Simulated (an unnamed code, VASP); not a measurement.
## Two plane-wave programs on Bi2TeSe2 (Skippenite)

```
Bi Te Se
1.0
     2.09150    1.20753    9.71233
    -2.09150    1.20753    9.71233
     0.00000   -2.41506    9.71233
Bi Te Se
2 1 2
Direct
  0.60194 0.60194 0.60194
  0.39806 0.39806 0.39806
  0.00000 0.00000 0.00000
  0.78840 0.78840 0.78840
  0.21160 0.21160 0.21160
```

Alike in both runs: task single point; functional PBE; k mesh 7 × 7 × 7; occupations fermi-dirac, width 0.05 eV; no spin polarisation.

|  | VASP | unnamed code |
| --- | --- | --- |
| version | VASP 6.6.1 | unnamed code |
| potentials or method | VASP PAW PBE potentials, release 64 (Bi_d, Te, Se) | unnamed-code PAW |
| plane-wave cutoff (eV) | 520 | 420 |
| valence electrons in the cell | 48 | 78 |

|  | VASP | unnamed code | unnamed code less VASP |
| --- | --- | --- | --- |
| gap on the k mesh at the Fermi level (eV) | 0.49 | 0.49 | -0.002 |
| least direct gap on the mesh (eV) | 0.49 | 0.49 | -0.002 |
| pressure (GPa) | 4.7 | 4.7 | 0.00 |
| largest component of the traceless stress (GPa) | 0.22 | 0.22 | -0.002 |
| rms of the force components (eV/Å) | 0.696 | 0.698 | +0.0024 |

Atom by atom the forces differ by 0.003 eV/Å (rms over components). The two sets of potentials don't hold the same shells in valence.

Caveats: spin-orbit coupling is left out, which as a rule narrows the gap of such compounds by several tenths of an eV; forces of over 1 eV/Å show positions far from the minimum, so gaps and moduli don't describe the material at rest; an odd mesh through Γ misses points on the zone boundary, where band edges often lie (VASP); odd divisions of the mesh miss points on the zone boundary, where band edges often lie, so the gap on the mesh can be too wide (unnamed code).

How long it took:

|  | VASP | unnamed code |
| --- | --- | --- |
| wall time | not given | 9.8 s |
| run on | 1 core | 2 threads |
| processor | Intel Xeon Platinum 8559C (Emerald Rapids) | Arm Neoverse V1 |
| launch command | `mpirun -np 1 vasp_std > vasp.out` | `dft run input.yaml --threads 2 --pin off --max-ram 5120MiB --backend cpu --events-out ev --progress --plain --runs-dir out` |

Each time is that of a single run on a host shared with other jobs, which can slow it. A run may also have computed things that aren't shown. The unnamed code was a development build.
